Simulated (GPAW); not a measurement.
The system is Ni3Pt.

```xyz
4
Lattice="3.6246 0.0000 0.0000 0.0000 3.6246 0.0000 0.0000 0.0000 3.6246" Properties=species:S:1:pos:R:3 pbc="T T T"
Pt    0.0000    0.0000    0.0000
Ni    1.8123    1.8123    0.0000
Ni    0.0000    1.8123    1.8123
Ni    1.8123    0.0000    1.8123
```

The cell comes from a database or a generator and needn't be the stable form of this composition.

Base run:

| Property | Result |
| --- | --- |
| Program | GPAW 26.7.0 |
| Functional | PBEsol |
| Potentials or basis | PAW data sets generated in the run's folder for this functional |
| Cutoff | 600 eV |
| Basis | pw |
| k mesh | 6 × 6 × 6 |
| Occupations | fermi-dirac, width 0.05 eV |
| Spin | collinear spin, ferromagnetic start |
| Starting moments | [0.0, 1.0, 1.0, 1.0] μB |
| Hubbard terms | Ni d U = 4 eV |

Its results: pressure 3.2 GPa; net moment 2.94 μB per cell; site moments Pt +0.16; Ni +0.97 μB.

After a change of settings the same cell gave: pressure 14.6 GPa; net moment 3.04 μB per cell; site moments Pt -0.05; Ni +1.01 μB. Which change was it?
A. hubbard terms from Ni d U = 4 eV to Ni d U = 3 eV
B. hubbard terms from Ni d U = 4 eV to Ni d U = 8 eV
C. hubbard terms from Ni d U = 4 eV to none

B.

Caveats: the stock nickel data set gives pressures a few GPa off other programs; the U is typed as a test and isn't derived for this compound.

Wall-clock times with 4 atoms in the input: PBEsol band structure, 2.3 min; PBEsol+U band structure (6 runs), 2.4 to 3.3 min each. They ran on one thread of AMD EPYC 9R45 (Zen 5). This isn't a like-for-like benchmark. The hosts were shared with other jobs.
